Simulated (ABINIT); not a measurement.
# BaO2 in ABINIT: the effect of functional

The system is BaO2.

```
Ba O
1.0
    -1.90080    1.90080    3.38930
     1.90080   -1.90080    3.38930
     1.90080    1.90080   -3.38930
Ba O
1 2
Direct
  0.00000 0.00000 0.00000
  0.60930 0.60930 0.00000
  0.39070 0.39070 0.00000
```

Alike in all runs:

* Program: ABINIT 10.8.3 (patched build)
* Task: band structure
* k mesh: 10 × 10 × 10
* Occupations: fermi-dirac, width 0.05 eV
* Spin: no spin polarisation

Task: One run gave: gap on the mesh 1.96 eV; pressure -3.7 GPa; largest force 0.55 eV/Å. Which functional did it use?
A. r2SCAN
B. PBEsol
C. LDA

Result: C.

```tsv
functional	potentials or basis	cutoff	gap on the mesh (eV)	pressure (GPa)	largest force (eV/Å)
LDA	JTH PAW LDA v2.0	626 eV	1.96	-3.7	0.55
PBEsol	JTH PAW PBE v2.0	626 eV	2.01	-0.3	0.25
r2SCAN	JTH PAW PBE v2.0	762 eV	2.60	2.2	0.14
```

Caveats: this set's barium file shifts pressures by 1.5 GPa and gaps by 0.1 eV against other sets; spin-orbit coupling is left out, which moves the levels of the heavy elements; the atomic spheres overlap; the PAW data sets were made with another functional, which shifts forces and pressure a little (some runs).

Wall time of the runs with 3 atoms in the input: LDA band structure, 3.1 min; PBEsol band structure, 3.2 min; r2SCAN band structure, 13 min. They ran on one thread of Arm Neoverse V1. Launch command: `abinit run.abi > log 2>&1`. Each time covers all that its run computed. The hosts were shared with other jobs, which can slow a run.
